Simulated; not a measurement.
YSb:

```xyz
2
Lattice="0.0000 3.0950 3.0950 3.0950 0.0000 3.0950 3.0950 3.0950 0.0000" Properties=species:S:1:pos:R:3 pbc="T T T"
Sb    0.0000    0.0000    0.0000
Y     3.0950    3.0950    3.0950
```

Base run:

- Program: an electronic-structure code
- Functional: LDA
- Potentials or basis: built-in PAW
- Cutoff: 420 eV (not typed: the program's choice for these potentials)
- k mesh: 8 × 8 × 8
- Occupations: fermi-dirac, width 0.05 eV
- Spin: no spin polarisation

Its results: band gap on the k mesh none (metal or under the smearing width); pressure -3.9 GPa.

The run is repeated on the same cell with these changes: functional from LDA to PBE. What comes out?

Band gap on the k mesh none (metal or under the smearing width); pressure 0.4 GPa.

PBE binds less tightly than LDA, so the same cell stands under more pressure.

Caveats: spin-orbit coupling is left out, which moves the levels of the heavy elements; the PAW data sets come from PBE, with cores solved anew for the run's functional, which leaves a small shift of forces and pressure (some runs).

Wall times with 2 atoms in the input: PBE band structure, 1.9 s; LDA band structure, 2.6 s. They ran on 2 threads of Arm Neoverse V2. The times give a sense of scale, and aren't a controlled comparison. The hosts were shared, so the times are rough. The program was a development build.
